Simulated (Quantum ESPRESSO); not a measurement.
Crystal: TiRh.

```
Rh Ti
1.0
     2.98800    0.00000    0.00000
     0.00000    2.98800    0.00000
     0.00000    0.00000    3.35000
Rh Ti
1 1
Direct
  0.00000 0.00000 0.00000
  0.50000 0.50000 0.50000
```

A run of Quantum ESPRESSO 7.5 on this cell left the log below. Logs are shortened: lines on timing, memory, paths and dates and some standing lists are left out, and cuts for length are marked.

```text
This program is part of the open-source Quantum ESPRESSO suite
     for quantum simulation of materials; please cite
         "P. Giannozzi et al., J. Phys.:Condens. Matter 21 395502 (2009);
         "P. Giannozzi et al., J. Phys.:Condens. Matter 29 465901 (2017);
         "P. Giannozzi et al., J. Chem. Phys. 152 154105 (2020);
     in publications or presentations arising from this work. More details at

     Message from routine setup:
     using ibrav=0 with symmetry is DISCOURAGED, use correct ibrav instead

     K-points division:     npool     =       2
     Subspace diagonalization in iterative solution of the eigenvalue problem:
     a serial algorithm will be used

     G-vector sticks info
     --------------------
     sticks:   dense  smooth     PW     G-vecs:    dense   smooth      PW
     Sum        1049     517    169                28721    10225    1761

     Using Slab Decomposition

     bravais-lattice index     =            0
     lattice parameter (alat)  =       5.6465  a.u.
     unit-cell volume          =     201.8378 (a.u.)^3
     number of atoms/cell      =            2
     number of atomic types    =            2
     number of electrons       =        27.00
     number of Kohn-Sham states=           21
     kinetic-energy cutoff     =      52.0000  Ry
     charge density cutoff     =     414.0000  Ry
     scf convergence threshold =      4.0E-10
     mixing beta               =       0.5000
     number of iterations used =            8  plain     mixing
     energy convergence thresh.=      1.0E-05
     force convergence thresh. =      4.0E-04
     press convergence thresh. =      3.0E-01
     Exchange-correlation= SLA  PW   PSX  PSC
                           (   1   4  10   8   0   0   0)
     nstep                     =           40

     celldm(1)=   5.646502  celldm(2)=   0.000000  celldm(3)=   0.000000
     celldm(4)=   0.000000  celldm(5)=   0.000000  celldm(6)=   0.000000

     crystal axes: (cart. coord. in units of alat)
               a(1) = (   1.000000   0.000000   0.000000 )
               a(2) = (   0.000000   1.000000   0.000000 )
[... 50 lines left out ...]
        k(    1) = (   0.0000000   0.0000000   0.0000000), wk =   0.0030864
        k(    2) = (   0.0000000   0.0000000   0.1114925), wk =   0.0061728
        k(    3) = (   0.0000000   0.0000000   0.2229851), wk =   0.0061728
        k(    4) = (   0.0000000   0.0000000   0.3344776), wk =   0.0061728
        k(    5) = (   0.0000000   0.0000000  -0.4459701), wk =   0.0030864
        k(    6) = (   0.0000000   0.1111111   0.0000000), wk =   0.0123457
[... 67 lines left out ...]
        k(   74) = (   0.4444444   0.4444444   0.3344776), wk =   0.0246914
        k(   75) = (   0.4444444   0.4444444  -0.4459701), wk =   0.0123457

     Dense  grid:    28721 G-vectors     FFT dimensions: (  40,  40,  45)

     Smooth grid:    10225 G-vectors     FFT dimensions: (  25,  25,  30)

     Check: negative core charge=   -0.000002

     Initial potential from superposition of free atoms

     starting charge      25.4999, renormalised to      27.0000

     negative rho (up, down):  5.522E-02 0.000E+00
     Starting wfcs are   22 randomized atomic wfcs

     Self-consistent Calculation

     iteration #  1     ecut=    52.00 Ry     beta= 0.50
     Davidson diagonalization with overlap
     ethr =  1.00E-02,  avg # of iterations =  2.7

     negative rho (up, down):  6.235E-02 0.000E+00
[... 82 lines left out ...]
     total energy              =    -290.41554900 Ry
     estimated scf accuracy    <       0.00003021 Ry

[... 51 further cycles ...]
     iteration #  5     ecut=    52.00 Ry     beta= 0.50
     Davidson diagonalization with overlap
     ethr =  3.52E-03,  avg # of iterations =  1.7

     negative rho (up, down):  5.561E-02 0.000E+00
[... 76 lines left out ...]
     iteration # 14     ecut=    52.00 Ry     beta= 0.50
     Davidson diagonalization with overlap
     ethr =  1.49E-13,  avg # of iterations =  3.6

     negative rho (up, down):  5.523E-02 0.000E+00

     End of self-consistent calculation

          k = 0.0000 0.0000 0.0000 (  1199 PWs)   bands (ev):

   -37.4766 -27.2784 -27.2126 -27.2126 -13.7832 -13.6337 -13.6337  11.8109
    13.8322  14.0079  16.9501  16.9501  17.8931  19.7690  21.0154  22.4378
    22.5903  22.5903  25.9840  30.4671  30.4671
[... 441 lines left out ...]
   -37.3764 -27.3828 -27.3820 -27.2738 -13.9922 -13.9907 -13.8259  14.9614
    15.4362  15.5129  17.3505  17.7037  17.8178  18.4460  19.5483  21.9538
    22.7124  27.9770  28.3776  29.5813  29.7544

     the Fermi energy is    19.5156 ev

!    total energy              =    -290.41491970 Ry
     estimated scf accuracy    <          7.2E-13 Ry
     smearing contrib. (-TS)   =      -0.00122834 Ry
     internal energy E=F+TS    =    -290.41369137 Ry

     The total energy is F=E-TS. E is the sum of the following terms:
     one-electron contribution =     -55.81730651 Ry
     hartree contribution      =      46.82324087 Ry
     xc contribution           =     -47.81483974 Ry
     ewald contribution        =    -233.60478600 Ry

     convergence has been achieved in  14 iterations

     negative rho (up, down):  5.523E-02 0.000E+00

     Forces acting on atoms (cartesian axes, Ry/au):

     atom    1 type  1   force =     0.00000000    0.00000000    0.00000000
     atom    2 type  2   force =     0.00000000    0.00000000    0.00000000

     Total force =     0.000000     Total SCF correction =     0.000000

     Computing stress (Cartesian axis) and pressure

     negative rho (up, down):  5.523E-02 0.000E+00
          total   stress  (Ry/bohr**3)                   (kbar)     P=       99.73
   0.00067776   0.00000000   0.00000000           99.70        0.00        0.00
   0.00000000   0.00067776   0.00000000            0.00       99.70        0.00
   0.00000000   0.00000000   0.00067833            0.00        0.00       99.79

=------------------------------------------------------------------------------=
   JOB DONE.
=------------------------------------------------------------------------------=
```

**Question.** What input gives this log?

**Answer.** Relaxation of cell and atoms with PBEsol, no spin polarisation. The files as run (others can give the same):

pw.in
```
&CONTROL
  calculation = 'vc-relax'
  prefix = 'pwscf'
  outdir = './tmp'
  pseudo_dir = './pseudo'
  tprnfor = .true.
  tstress = .true.
  disk_io = 'low'
  nstep = 40
  forc_conv_thr = 0.0004
  etot_conv_thr = 1d-05
/
&SYSTEM
  ibrav = 0
  nat = 2
  ntyp = 2
  ecutwfc = 52
  ecutrho = 414
  nbnd = 21
  occupations = 'smearing'
  smearing = 'fd'
  degauss = 0.00367493
/
&ELECTRONS
  conv_thr = 4d-10
  electron_maxstep = 120
  mixing_beta = 0.5
/
&IONS
  ion_dynamics = 'bfgs'
/
&CELL
  cell_dynamics = 'bfgs'
  press = 100
  press_conv_thr = 0.3
/
ATOMIC_SPECIES
Rh   102.9055 rh_pbesol_v1.4.uspp.F.UPF
Ti    47.8670 ti_pbesol_v1.4.uspp.F.UPF
CELL_PARAMETERS angstrom
   2.9880000000    0.0000000000    0.0000000000
   0.0000000000    2.9880000000    0.0000000000
   0.0000000000    0.0000000000    3.3500000000
ATOMIC_POSITIONS crystal
Rh     0.0000000000    0.0000000000    0.0000000000
Ti     0.5000000000    0.5000000000    0.5000000000
K_POINTS automatic
9 9 8 0 0 0
```

Potentials or basis: GBRV 1.5 PBEsol.
Launch:
```sh
$ OMP_NUM_THREADS=1 mpirun -n 2 pw.x -nk 2 -in pw.in > pw.out
```

Timing: the PBEsol cell relaxation behind this (2 atoms in its input) took 6.6 min (wall time) on 2 MPI ranks of Intel Xeon at 2.5 GHz (Skylake/Cascade Lake). The host was shared with other jobs, which can slow a run.
